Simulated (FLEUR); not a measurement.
# CsAu under changes of volume

One of the cells (38.600 Å³/atom); the others are scaled copies at fixed shape and fractional positions:

```
Au Cs
1.0
     4.25800    0.00000    0.00000
     0.00000    4.25800    0.00000
     0.00000    0.00000    4.25800
Au Cs
1 1
Direct
  0.00000 0.00000 0.00000
  0.50000 0.50000 0.50000
```

```yaml
Program: FLEUR MaX-R8.1 (later development tree)
Functional: PBE
Potentials_or_basis: all-electron
Basis: FLAPW
Kmax: 3.8 1/bohr
k_mesh: 6 × 6 × 6
Occupations: fermi-dirac, width 0.05 eV
Spin: no spin polarisation
```

```tsv
volume (Å³/atom)	energy over the lowest point (meV/atom)	gap on the mesh (eV)
36.284	30.00	0.89
37.056	21.08	0.92
37.828	14.00	0.95
38.600	?	?
39.372	4.50	1.01
40.144	1.64	1.03
40.916	0.00	1.06
```

**Question.** What does the run at 38.600 Å³/atom give?

**Answer.** Energy over the lowest point 8.48 meV/atom; gap on the mesh 0.98 eV.

Worked out: A Birch-Murnaghan fit of order 3 (a polynomial in V^(-2/3)) to the other rows has its minimum at 41.92 Å³/atom, just outside them, with B0 = V·E''(V) = 9.4 GPa and B' = 5.8. It gives 8.53 meV/atom at 38.600 Å³/atom, against the run's 8.48. A straight line through the other rows of the gap, of slope 1.41 eV per unit of ln V, gives 0.98 eV, against the run's 0.98.

Energies are extrapolated to zero smearing.

Caveats: spin-orbit coupling is left out, which moves the levels of the heavy elements.

A mesh can miss the band edges.

Run times: 7 timed runs behind this (PBE equation of state; inputs of 2 atoms) took 40 to 49 s of wall time each (median 44 s), on one thread of Arm Neoverse V1. Launch command: `inpgen -f crystal.txt -profile fastHighL; fleur_MPI`. The hosts were shared with other jobs.
